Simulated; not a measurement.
**Na₃N: how the energy converges with the cutoff**

Na₃N, P1, a = 4.805 Å, b = 4.746 Å, c = 4.684 Å, α, β, γ = 89.7°, 89.6°, 88.3°. The program: PBEsol, PAW, cutoff varied, Γ-centred 6×6×6 mesh on 4 atoms, Gaussian smearing 0.10 eV; no spin polarisation. Single points at one geometry with displaced atoms, the cutoff alone changed; ΔE is the energy at zero smearing over the run at 600 eV. The runs up to 350 eV lie under the cutoff recommended for these PAW datasets.

| cutoff (eV) | ΔE (meV/atom) |
| --- | --- |
| 200 | 2943.66 |
| 250 | 564.57 |
| 300 | 100.77 |
| 350 | 17.53 |
| 420 | ? |

Question: Assume ΔE falls exponentially with the cutoff, fit y = ln ΔE against x, the cutoff in eV, to the other rows, and predict the missing value.

Answer: y = 7.987, 6.336, 4.613, 2.864. Means x = 275.0, y = 5.4500; Σ(Δx)² = 12500, ΣΔxΔy = -427.3; the slope is their ratio. y = 14.85 − 0.03418 x, a factor of ten per 67 eV. At 420 eV this gives ΔE = 1.64 meV/atom. The run gave 1.56, a ratio of 1.05. The decay is steady over these rows.

Timing: 6 of the runs behind this (PBEsol single point; inputs of 4 atoms) needed 1.8 to 7.3 s of wall time each (median 2.9 s), on 2 threads (processor not recorded). The program was a development build.
